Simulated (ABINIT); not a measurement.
**Ti2SnC: single point with PBE**

Ti2SnC:

```xyz
8
Lattice="3.1702 0.0000 0.0000 -1.5851 2.7455 0.0000 0.0000 0.0000 13.6952" Properties=species:S:1:pos:R:3 pbc="T T T"
Sn    1.5903    0.9109    3.4589
Sn    0.0485    1.8324   10.3063
Ti    1.6010    0.9012   12.5738
Ti    1.6070    0.8547    7.9716
Ti    0.0023    1.7979    5.7354
Ti   -0.0269    1.8019    1.1005
C    -0.0160    0.0141    6.8462
C    -0.0139    0.0073    0.0270
```

The cell comes from a database or a generator and needn't be the stable form of this composition.

The cell isn't the ideal one: atoms moved at random, drawn with an rms of 0.05 Å.

```json
{
 "Program": "ABINIT 10.8.3 (patched build)",
 "Task": "single point",
 "Functional": "PBE",
 "Potentials or basis": "JTH PAW PBE v2.0",
 "Cutoff": "599 eV",
 "k mesh": "10 × 10 × 2",
 "Occupations": "fermi-dirac, width 0.05 eV",
 "Spin": "no spin polarisation",
 "Fine-grid cutoff": "1197.3 eV"
}
```

```yaml
Pressure: 1.7 GPa
Largest_force: 0.943 eV/Å
Band_gap_on_the_k_mesh: none (metal or under the smearing width)
Valence_electrons_inside_the_program's_atomic_spheres: Sn 12.08, 12.09; Ti 10.26, 10.28; C 2.44
```

Forces in eV/Å, atoms in the order of the input:
```
Sn  -0.033 -0.043 -0.358
Sn  -0.095 -0.060 -0.324
Ti  -0.220  0.137  0.426
Ti  -0.291  0.582 -0.037
Ti  -0.101  0.339  0.232
Ti   0.169  0.307  0.388
C    0.430 -0.835  0.086
C    0.143 -0.426 -0.414
```

Stress tensor (GPa, compression positive):
```
 1.21 -0.16  0.22
-0.16  1.34  0.42
 0.22  0.42  2.58
```

Levels at points of the mesh, in eV from the Fermi level:
| k point | band 40 | band 41 | band 42 | band 43 | band 44 | band 45 |
| --- | --- | --- | --- | --- | --- | --- |
| (0.00, 0.00, 0.00) | 0.30 | 0.31 | 0.32 | 0.35 | 0.50 | 1.14 |
| (0.50, 0.00, 0.00) | -2.00 | -1.55 | -1.53 | 1.08 | 1.17 | 1.47 |
| (0.00, 0.50, 0.00) | -2.01 | -1.58 | -1.54 | 1.09 | 1.18 | 1.49 |
| (0.50, 0.50, 0.00) | -2.01 | -1.59 | -1.55 | 1.08 | 1.19 | 1.49 |
| (0.00, 0.00, 0.50) | 0.30 | 0.30 | 0.32 | 0.40 | 0.44 | 1.19 |
| (0.50, 0.00, 0.50) | -2.03 | -1.54 | -1.53 | 1.26 | 1.30 | 1.38 |
| (0.00, 0.50, 0.50) | -2.05 | -1.57 | -1.54 | 1.27 | 1.33 | 1.39 |
| (0.50, 0.50, 0.50) | -2.05 | -1.58 | -1.56 | 1.27 | 1.31 | 1.38 |

Wall time 6.7 min on 4 MPI ranks on Arm Neoverse V2 (shared host), peak memory 0.96 GiB a rank.
